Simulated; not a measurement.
# MnPt3 (Pm-3m): energies of magnetic orders

The task here is to estimate one member of a computed series from the others.

Program: an electronic-structure code. Level of theory: DFT PBE, scalar-relativistic, plane waves, PAW. These are calculated values, not measurements.

## The system as given

The structure is cubic, space group Pm-3m (No. 221). The conventional cell has a = 3.928 Å, b = 3.928 Å, c = 3.928 Å, α = 90.00°, β = 90.00°, γ = 90.00°. Mn (site symmetry m-3m) has 12 Pt at 2.78 Å as nearest neighbours. Around Pt (site symmetry 4/mmm) lie 4 Mn at 2.78 Å and 8 Pt at 2.78 Å.

Coordinates:

```
CELL_PARAMETERS angstrom
3.92786 0.00000 0.00000
0.00000 3.92786 0.00000
0.00000 0.00000 3.92786
ATOMIC_POSITIONS crystal
Mn 0.00000 0.00000 0.00000
Pt 0.00000 0.50000 0.50000
Pt 0.50000 0.00000 0.50000
Pt 0.50000 0.50000 0.00000
```

An earlier run at PBE left this cell at 15.150 Å³/atom and -0.01 GPa (10×10×10 mesh).

The first run:

The input, input.yaml:

```yaml
crystal:
  lattice:
    - [0.0, 3.9278568471, 3.9278568471]
    - [3.9278568471, 0.0, 3.9278568471]
    - [3.9278568471, 3.9278568471, 0.0]
  atoms:
    - { symbol: Mn, position: [0.0, 0.0, 0.0], spin: 3.5 }
    - { symbol: Pt, position: [0.5, 0.0, 0.0] }
    - { symbol: Pt, position: [0.0, 0.5, 0.0] }
    - { symbol: Pt, position: [0.0, 0.0, 0.5] }
    - { symbol: Mn, position: [0.5, 0.5, 0.5], spin: 3.5 }
    - { symbol: Pt, position: [1.0, 0.5, 0.5] }
    - { symbol: Pt, position: [0.5, 1.0, 0.5] }
    - { symbol: Pt, position: [0.5, 0.5, 1.0] }
basis:
  ecutwfc: 420
  ecutrho_ratio: 4
kpoints:
  mp_grid: { grid: [8, 8, 8] }
hamiltonian:
  xc: pbe
scf:
  occupations: { method: gaussian, width: 0.05 }
  lower_state_search: "off"
output:
  forces: true
  stress: true
  eigenvalues: true
  populations: true
magnetization:
  spin_polarized: true
```

The run is started by

```
$ dft run input.yaml --threads 2 --pin off --max-ram 5120MiB --backend cpu --events-out ev --progress --plain --runs-dir out
```

Steps of the session up to this table: Ferromagnetic, larger cell; Antiferromagnetic, propagation vector (1/2, 1/2, 1/2); Antiferromagnetic, propagation vector (0, 1/2, 1/2); No spin polarisation.

One of the session's tables, all rows but one given; the rest of the session is left out.

| order | above the lowest (meV/atom) | largest moment (μB) | pressure (GPa) |
| --- | --- | --- | --- |
| ferromagnetic | ? | ? | ? |
| antiferromagnetic, propagation vector (1/2, 1/2, 1/2) | 52.6 | 3.79 | 0.6 |
| antiferromagnetic, propagation vector (0, 1/2, 1/2) | 8.4 | 3.79 | -0.1 |
| no spin polarisation | 389.1 | 0.00 | -10.3 |

Q: Estimate the row for ferromagnetic from the others.

The run gave: above the lowest (meV/atom): 0.0; largest moment (μB): 3.81; pressure (GPa): 0.0. In the column «above the lowest (meV/atom)» it is the lowest.

The first row is the run of the earlier session that started with parallel moments (-10367.3153 eV/atom).

To keep in mind: Only these orders were tried, at zero temperature; the one found in experiment may not be among them.

Timing: 6 of the runs behind this (PBE single point; inputs of 4 to 8 atoms) took 7.5 s to 2 min of wall time each (median 48 s), on 2 threads of AMD EPYC (Zen 3). The hosts were shared, and the program was a development build.
